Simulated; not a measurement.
# SnTe under changes of volume

One of the cells (47.091 Å³/atom); the others are scaled copies at fixed shape and fractional positions:

```
CELL_PARAMETERS angstrom
0.00000 3.61115 3.61115
3.61115 0.00000 3.61115
3.61115 3.61115 0.00000
ATOMIC_POSITIONS crystal
Te 0.25000 0.25000 0.25000
Sn 0.00000 0.00000 0.00000
```

Measurements of this composition are mostly on another form, of space group No. 225.

| Item | Value |
| --- | --- |
| Program | unnamed code |
| Functional | r2SCAN |
| Potentials or basis | all-electron LAPW, scalar-relativistic |
| Cutoff | 189 eV (chosen from the basis error) |
| Basis error allowed | 0.001 eV/atom |
| k mesh | 7 × 7 × 7 |
| Occupations | fermi-dirac, width 0.05 eV |
| Spin | no spin polarisation |

```tsv
volume (Å³/atom)	energy over the lowest point (meV/atom)	pressure (GPa)	gap on the mesh (eV)
44.265	6.22	1.1	0.24
45.207	1.35	0.5	0.30
46.149	0.00	-0.1	0.35
47.091	?	?	?
48.033	6.55	-1.0	0.45
48.974	13.89	-1.5	0.50
49.916	23.58	-1.8	0.54
```

Task: What does the run at 47.091 Å³/atom give?

Result: Energy over the lowest point 1.83 meV/atom; pressure -0.6 GPa; gap on the mesh 0.40 eV.

Worked out: A Birch-Murnaghan fit of order 3 (a polynomial in V^(-2/3)) to the other rows has its minimum at 46.06 Å³/atom with B0 = V·E''(V) = 27 GPa and B' = 3.9. It gives 1.83 meV/atom at 47.091 Å³/atom, against the run's 1.83, and -dE/dV = -0.6 GPa, against -0.6. A straight line through the other rows of the gap, of slope 2.5 eV per unit of ln V, gives 0.40 eV, against the run's 0.40.

Energies are extrapolated to zero smearing.

Caveats: spin-orbit coupling is left out, which moves the levels of the heavy elements; an odd mesh through Γ misses points on the zone boundary, where band edges often lie.

Time and hardware: 7 timed runs behind this (r2SCAN single point; inputs of 2 atoms) took 15 to 16 s of wall time each (median 15 s), on one thread of Arm Neoverse V2. Launch command: `dft run input.yaml --threads 1 --pin off --max-ram 3072MiB --backend cpu --events-out ev --progress --plain --runs-dir out`. The hosts were shared with other jobs. The program was a development build.
